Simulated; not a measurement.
LaS:

```xyz
2
Lattice="0.0000 2.9270 2.9270 2.9270 0.0000 2.9270 2.9270 2.9270 0.0000" Properties=species:S:1:pos:R:3 pbc="T T T"
La    0.0000    0.0000    0.0000
S     2.9270    2.9270    2.9270
```

* Program: an electronic-structure code
* Task: single point
* Functional: PBEsol
* Potentials or basis: built-in PAW
* Cutoff: 420 eV (not typed: the program's choice for these potentials)
* k mesh: 8 × 8 × 8
* Occupations: fermi-dirac, width 0.05 eV
* Spin: no spin polarisation

On this cell: pressure -2.1 GPa; largest force zero by symmetry; band gap on the k mesh none (metal or under the smearing width).

The same run follows on a disturbed copy (atoms moved at random, drawn with an rms of 0.05 Å):

```xyz
2
Lattice="0.0000 2.9270 2.9270 2.9270 0.0000 2.9270 2.9270 2.9270 0.0000" Properties=species:S:1:pos:R:3 pbc="T T T"
La    0.0097   -0.0394    0.0270
S     2.8861    2.9514    2.9593
```

What does the disturbed cell give?

The energy (extrapolated to zero smearing) moves by +10.5 meV/atom; pressure -1.9 GPa; largest force 0.513 eV/Å; band gap on the k mesh none (metal or under the smearing width).

Forces in eV/Å, atoms in the order of the input:
```
La  -0.317  0.402  0.033
S    0.317 -0.402 -0.033
```

Stress tensor (GPa, compression positive):
```
-1.84  0.08  0.01
 0.08 -1.72 -0.01
 0.01 -0.01 -2.04
```

Caveats: the PAW data sets come from PBE, with cores solved anew for the run's functional, which leaves a small shift of forces and pressure.

Of two timed runs behind this (PBEsol single point; inputs of 2 atoms), the shorter took 1.7 s of wall time and the longer 15 s, on one thread of Intel Xeon at 2.3 GHz. Launch command: `dft run input.yaml --threads 1 --pin off --max-ram 3584MiB --backend cpu --events-out ev --progress --plain --runs-dir out`. The hosts were shared, and the program was a development build.
